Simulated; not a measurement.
**AlP with Si replacing P: Gradients around a point defect**

Defect: Si replacing P, cell charge -1, 54 atoms; a supercell of AlP (zinc blende type, F-43m) built from a COD entry, with the ions relaxed around the defect (PBE).

```cif
data_Al27SiP26
_symmetry_space_group_name_H-M 'F-43m'
_symmetry_Int_Tables_number 216
_cell_length_a 16.3530
_cell_length_b 16.3530
_cell_length_c 16.3530
_cell_angle_alpha 90.000
_cell_angle_beta 90.000
_cell_angle_gamma 90.000
loop_
_atom_site_label
_atom_site_type_symbol
_atom_site_symmetry_multiplicity
_atom_site_Wyckoff_symbol
_atom_site_fract_x
_atom_site_fract_y
_atom_site_fract_z
Al1 Al 16 e 0.4168 0.0832 0.4168
Al3 Al 24 g 0.7500 0.0828 0.7500
Al5 Al 48 h 0.7492 0.9166 0.5834
Al14 Al 4 d 0.7500 0.7500 0.7500
Al18 Al 16 e 0.0834 0.5834 0.9166
Si Si 4 a 0.5000 0.0000 0.5000
P29 P 48 h 0.6672 0.0005 0.6672
P32 P 16 e 0.8334 0.8334 0.6666
P36 P 16 e 0.1668 0.6668 0.8332
P42 P 24 f 0.0000 0.6669 0.0000
```

One atom of each set is listed; the run and its k-mesh use a cell of 54 atoms with edges of 11.56, 11.56, 11.56 Å.

All values are calculated (DFT, PBE, plane waves and PAW, scalar-relativistic, 420 eV cutoff, Γ-centred 2×2×2 k-points, Fermi–Dirac smearing 0.01 eV, cell charge -1), not measured.

C_Q = eQV_zz/h, which is 24.18 MHz for Q = 1 b and V_zz = 10²¹ V/m²; η = (V_xx − V_yy)/V_zz.

Moments used: Q(27Al) = 146.6 mb. A dash for C_Q marks nuclei without such a moment.

(1) List the sites by distance from the defect with their parameters.

Results:

(1) The run is not spin-polarised.

```csv
site,atoms alike,distance (Å),V_zz (10²¹ V/m²),η,C_Q (MHz)
Si,1,0.00,0.00,–,–
Al1,4,2.36,-2.46,0.00,-8.71
P29,12,3.87,-1.00,0.22,–
Al5,12,4.51,-0.25,0.65,-0.892
P42,6,5.45,-0.086,0.64,–
Al3,6,5.94,0.42,0.41,1.48
P32,4,6.68,0.16,0.00,–
P36,4,6.68,0.19,0.00,–
Al18,4,7.08,-0.046,0.00,-0.162
Al14,1,7.08,0.00,–,0
```

In the pure host every site is cubic and has no gradient, so all of these come from the defect and its images; values under about 0.05 can also be noise of the relaxation.

The impurity has 4 Al at 2.36 Å.

The defect repeats with the cell of 54 atoms, so it feels its images. Al3, P32, P36, Al18 and Al14 lie about as near to a second image as to the first, so V_zz and η there (zeros too) aren't those beside a lone defect. The relaxation keeps the site symmetry -43m of the start, so the impurity can't leave its site; a start off the site could end lower. A uniform background compensates the cell's charge.

The relaxation (3 steps) took 69 s of wall time (69 s of CPU time) and 1.8 GiB at its peak, on 1 thread of Intel Xeon Platinum 8488C (Sapphire Rapids) (x86_64; 4 cores open to the job, memory cap 3.0 GiB, no GPU), a shared host with a load of 0.4 a core.
